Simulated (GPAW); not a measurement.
## CdSe: relaxation of cell and atoms with PBEsol

Crystal: CdSe.

```
Cd Se
1.0
     0.00000    3.07027    3.07027
     3.07027    0.00000    3.07027
     3.07027    3.07027    0.00000
Cd Se
1 1
Direct
  0.00000 0.00000 0.00000
  0.25000 0.25000 0.25000
```

Measurements of this composition are mostly on another form, of space group No. 186.

```
Program             : GPAW 26.7.0
Task                : relaxation of cell and atoms
Functional          : PBEsol
Potentials or basis : PAW data sets generated in the run's folder for this functional
Cutoff              : 600 eV
Basis               : pw
k mesh              : 8 × 8 × 8
Occupations         : fermi-dirac, width 0.05 eV
Spin                : no spin polarisation
Target pressure     : 30 GPa
Maxiter             : 150
Optimizer           : BFGS
Fmax                : 0.02 eV/Å
Max steps           : 60
Target pressure     : 30 GPa
Convergence         : density=1e-05 forces=0.0001
```

The relaxed volume is 21.01 Å³/atom. The relaxed cell is a = 3.902 Å, b = 3.902 Å, c = 3.902 Å, α = 60.00°, β = 60.00°, γ = 60.00°, the space group after relaxing (to 0.05 Å) is F-43m (No. 216) and the energy change on relaxing (the enthalpy is what falls) is +494.4 meV/atom. The ionic steps are 5, the pressure after relaxing is 29.9 GPa and the band gap on the k mesh is 0.97 eV, direct.

Step by step:
| step | energy change (eV) | largest force (eV/Å) | pressure (GPa) | volume (Å³) |
| --- | --- | --- | --- | --- |
| 1 | 0.0000 | 0.0000 | -1.59 | 57.88 |
| 2 | 0.0720 | 0.0000 | 5.86 | 51.22 |
| 3 | 1.5037 | 0.0000 | 41.03 | 39.68 |
| 4 | 0.9161 | 0.0000 | 28.30 | 42.42 |
| 5 | 0.9887 | 0.0000 | 29.91 | 42.02 |

Final structure:
```cif
data_structure
_symmetry_space_group_name_H-M 'P 1'
_symmetry_Int_Tables_number 1
_cell_length_a 3.9022
_cell_length_b 3.9022
_cell_length_c 3.9022
_cell_angle_alpha 60.000
_cell_angle_beta 60.000
_cell_angle_gamma 60.000
_cell_volume 42.02
loop_
_atom_site_label
_atom_site_type_symbol
_atom_site_fract_x
_atom_site_fract_y
_atom_site_fract_z
_atom_site_occupancy
Cd1 Cd 0.00000 0.00000 0.00000 1
Se1 Se 0.25000 0.25000 0.25000 1
```

Levels at points of the mesh, in eV from the valence-band top:
| k point | band 7 | band 8 | band 9 | band 10 | band 11 | band 12 |
| --- | --- | --- | --- | --- | --- | --- |
| (0.00, 0.00, 0.00) | 0.00 | 0.00 | 0.00 | 0.97 | 5.62 | 5.62 |
| (0.50, 0.50, 0.00) | -5.67 | -3.16 | -3.16 | 2.30 | 3.60 | 10.54 |
| (0.50, 0.50, 0.50) | -6.59 | -1.31 | -1.31 | 2.49 | 6.24 | 6.24 |

Run time: 98 s on 1 thread of Intel(R) Xeon(R) Platinum 8375C CPU @ 2.90GHz (Ice Lake) (shared host), peak memory 0.23 GiB.

Caveat: the real-space grid changes only in steps as the cell moves; the volume moved by over 15 % at a fixed basis, so the end points are rough. As with any semilocal functional, this PBEsol gap is likely too small.
